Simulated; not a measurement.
Convergence of ScAs

```
Sc As
1.0
     0.00000    2.74350    2.74350
     2.74350    0.00000    2.74350
     2.74350    2.74350    0.00000
Sc As
1 1
Direct
  0.00000 0.00000 0.00000
  0.50000 0.50000 0.50000
```

Atom numbers follow the list: Sc1, As2.

The cell is COD entry 9008711, as deposited and not checked against the literature; nothing was relaxed. It differs from other determinations.

Level of theory: DFT, PBE, PAW with the program's default frozen-core files, scalar-relativistic.

Settings: a Γ-centred 10×10×10 k mesh, Fermi–Dirac smearing of 0.03 eV, cutoff 420 eV, no spin polarisation. One setting is then changed at a time.

```csv
k mesh,free energy less the base's (meV/atom),P (GPa)
10×10×10 (base),0.0,-0.16
3×3×3,102,0.42
5×5×5,6.5,0.00
8×8×8,-0.3,-0.12
14×14×14,-0.3,-0.15
```

Run times: 5 timed runs behind this (inputs of 2 atoms) took 1.5 to 15 s of wall time each (median 2.1 s), on one thread of Intel Xeon 6975P-C (Granite Rapids), where recorded. Some hosts were shared, and the program was a development build.
